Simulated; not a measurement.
**NaWO3: properties at the relaxed cell**

The task here is to estimate one member of a computed series from the others.

Program: an electronic-structure code. Level of theory: DFT PBE, scalar-relativistic, plane waves, PAW. These are calculated values, not measurements.

## The starting structure

Symmetry: Pm-3m, No. 221, cubic system. The conventional cell has a = 3.909 Å, b = 3.909 Å, c = 3.909 Å, α = 90.00°, β = 90.00°, γ = 90.00°. Na (site symmetry m-3m) is surrounded by 12 O at 2.76 Å. Around W (site symmetry m-3m) lie 6 O at 1.95 Å. O (site symmetry 4/mmm) is surrounded by 2 W at 1.95 Å and 4 Na at 2.76 Å.

Coordinates:

```cif
data_structure
_symmetry_space_group_name_H-M 'Pm-3m'
_symmetry_Int_Tables_number 221
_cell_length_a 3.9087
_cell_length_b 3.9087
_cell_length_c 3.9087
_cell_angle_alpha 90.000
_cell_angle_beta 90.000
_cell_angle_gamma 90.000
_cell_volume 59.72
loop_
_atom_site_label
_atom_site_type_symbol
_atom_site_symmetry_multiplicity
_atom_site_Wyckoff_symbol
_atom_site_fract_x
_atom_site_fract_y
_atom_site_fract_z
_atom_site_occupancy
Na1 Na 1 a 0.00000 0.00000 0.00000 1
W1 W 1 b 0.50000 0.50000 0.50000 1
O1 O 3 c 0.50000 0.50000 0.00000 1
```

This cell was relaxed beforehand with the same method: volume 11.94 Å³/atom, gap on the mesh none (metal).

The first run:

The input, input.yaml:

```yaml
crystal:
  lattice:
    - [3.8691915614, 0.0, 0.0]
    - [0.0, 3.8691915614, 0.0]
    - [0.0, 0.0, 3.8691915614]
  atoms:
    - { symbol: Na, position: [0.0, 0.0, 0.0] }
    - { symbol: W, position: [0.5, 0.5, 0.5] }
    - { symbol: O, position: [0.5, 0.5, 0.0] }
    - { symbol: O, position: [0.0, 0.5, 0.5] }
    - { symbol: O, position: [0.5, 0.0, 0.5] }
basis:
  ecutwfc: 420
kpoints:
  mp_grid: { grid: [10, 10, 10] }
hamiltonian:
  xc: pbe
scf:
  occupations: { method: gaussian, width: 0.1 }
output:
  forces: true
  stress: true
  eigenvalues: true
  write_density: true
  write_potential: true
  elf: true
  volumetric_format: npy
```

Started as:

```console
$ dft run input.yaml --threads 1 --pin off --max-ram 2560MiB --backend cpu --events-out ev --progress --plain --runs-dir out
```

Steps of the session up to this table: Point at V/V0 = 0.97; The cell scaled to 1.03 of its volume; The cell scaled to 0.94 of its volume; Point at V/V0 = 1.06; The cell scaled to 0.91 of its volume; The cell scaled to 1.10 of its volume; Point at V/V0 = 0.88.

One of the session's tables, all rows but one given; the rest of the session is left out.

It belongs to the step «Equation of state». 

| volume (Å³/atom) | energy above the lowest point (meV/atom) | pressure (GPa) |
| --- | --- | --- |
| 10.510 | 141.1 | 35.51 |
| 10.868 | 74.6 | 24.31 |
| 11.227 | 31.2 | 14.82 |
| 11.585 | 7.3 | 6.78 |
| 11.943 | 0.0 | -0.05 |
| 12.301 | 6.8 | -5.84 |
| 12.660 | ? | ? |
| 13.137 | 65.9 | -16.13 |

**Question.** Estimate the row for volume (Å³/atom) = 12.660.

Worked estimate for «energy above the lowest point (meV/atom)». A straight line through the neighbours (12.301, 6.8) and (13.137, 65.9) gives 6.8 + (65.9 − 6.8) × (12.660 − 12.301) / (13.137 − 12.301) = 32.2; a parabola fitted to 3 rows on both sides gives 24.8.

As computed: energy above the lowest point (meV/atom): 25.5; pressure (GPa): -10.74. In «energy above the lowest point (meV/atom)» the line misses by +6.7 and the parabola by -0.7.

Limits of these values: The final runs have no spin polarisation, so no magnetic state was tried and one may lie lower.

Wall-clock times with 5 atoms in the input, where recorded: PBE single point (7 runs), 4.6 to 7.1 s each; PBE cell relaxation, 15 s. They ran on one thread of Intel Xeon Platinum 8375C (Ice Lake). This isn't a like-for-like benchmark. The hosts were shared with other jobs. The program was a development build.
